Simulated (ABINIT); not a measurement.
CaC2:

```xyz
3
Lattice="-1.9343 1.9343 3.2021 1.9343 -1.9343 3.2021 1.9343 1.9343 -3.2021" Properties=species:S:1:pos:R:3 pbc="T T T"
Ca    0.0000    0.0000    0.0000
C     0.0000    0.0000    2.5752
C     0.0000    0.0000    3.8290
```

The cell comes from a database or a generator and needn't be the stable form of this composition.

| Property | Result |
| --- | --- |
| Program | ABINIT 10.8.3 (patched build) |
| Task | relaxation of cell and atoms |
| Functional | PBEsol |
| Potentials or basis | PseudoDojo NC SR PBEsol v0.4.1 standard |
| Cutoff | 1116 eV |
| k mesh | 8 × 8 × 8 |
| Occupations | fermi-dirac, width 0.05 eV |
| Spin | no spin polarisation |

At the start: pressure -1.1 GPa; volume 15.97 Å³/atom.

Problem. Where does the relaxation end?

Solution. Over 11 steps the energy falls by 4.8 meV/atom and the volume is 15.42 Å³/atom (-3.5 %); space group I4/mmm (No. 139, to 0.05 Å).

The path:
| step | energy change (eV) | largest force (eV/Å) | pressure (GPa) | volume (Å³) |
| --- | --- | --- | --- | --- |
| 1 | 0.0000 | 0.7565 | -1.15 | 47.92 |
| 2 | -0.0039 | 0.4503 | -2.48 | 47.75 |
| 3 | -0.0089 | 0.0929 | -1.62 | 47.44 |
| 4 | -0.0137 | 0.1685 | -0.20 | 46.64 |
| 5 | -0.0142 | 0.0594 | 0.00 | 46.39 |
| 6 | -0.0144 | 0.0163 | -0.02 | 46.33 |
| 7 | -0.0144 | 0.0432 | -0.04 | 46.30 |
| 8 | -0.0145 | 0.0420 | -0.04 | 46.26 |
| 9 | -0.0145 | 0.0160 | -0.01 | 46.26 |
| 10 | -0.0145 | 0.0017 | 0.00 | 46.26 |
| 11 | -0.0145 | 0.0000 | 0.00 | 46.26 |

Final structure:
```xyz
3
Lattice="-1.9104 1.9104 3.1691 1.9104 -1.9104 3.1691 1.9104 1.9104 -3.1691" Properties=species:S:1:pos:R:3 pbc="T T T"
Ca    0.0000    0.0000    0.0000
C     0.0000    0.0000    2.5382
C     0.0000    0.0000    3.8000
```

A run of the PBEsol cell relaxation behind this (3 atoms in its input) took 24 min of wall time on one thread of Arm Neoverse V1. Launch command: `abinit run.abi > log 2>&1`. The host was shared with other jobs.
